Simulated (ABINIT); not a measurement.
Crystal: HgI2.

```xyz
6
Lattice="2.3668 -3.7041 0.0000 2.3668 3.7041 0.0000 0.0000 0.0000 13.9430" Properties=species:S:1:pos:R:3 pbc="T T T"
Hg    2.3668    1.1750    7.0259
Hg    2.3668   -1.1750    0.0544
I     2.3668   -0.6897    5.1742
I     2.3668    0.6897   12.1457
I     2.3668    3.0418    8.8789
I     2.3668   -3.0418    1.9074
```

Base run:

| Property | Result |
| --- | --- |
| Program | ABINIT 10.8.3 (patched build) |
| Functional | PBEsol |
| Potentials or basis | JTH PAW PBE v2.0 |
| Cutoff | 517 eV |
| k mesh | 7 × 7 × 2 |
| Occupations | fermi-dirac, width 0.05 eV |
| Spin | no spin polarisation |

Its results: band gap on the k mesh 2.02 eV, indirect (least direct gap 2.19 eV); pressure 0.1 GPa; largest force 0.212 eV/Å.

The run is repeated on the same cell with these changes: functional from PBEsol to LDA; potentials or basis from JTH PAW PBE v2.0 to JTH PAW LDA v2.0. What comes out?

Band gap on the k mesh 1.94 eV, indirect (least direct gap 2.07 eV); pressure -1.2 GPa; largest force 0.117 eV/Å.

Caveats: spin-orbit coupling is left out, which moves the levels of the heavy elements; the PAW data sets were made with another functional, which shifts forces and pressure a little (some runs); this functional lacks dispersion, which binds the layers, so the pressure and a relaxed spacing across them are unreliable (some runs).

A k mesh can miss the band edges.

Wall times with 6 atoms in the input: PBEsol band structure, 6.4 min; LDA band structure, 6.5 min. They ran on 4 MPI ranks of Arm Neoverse V2. Launch command: `mpirun --bind-to none -np 4 abinit run.abi > log 2>&1`. Each time covers all that its run computed. The hosts were shared with other jobs, which can slow a run.
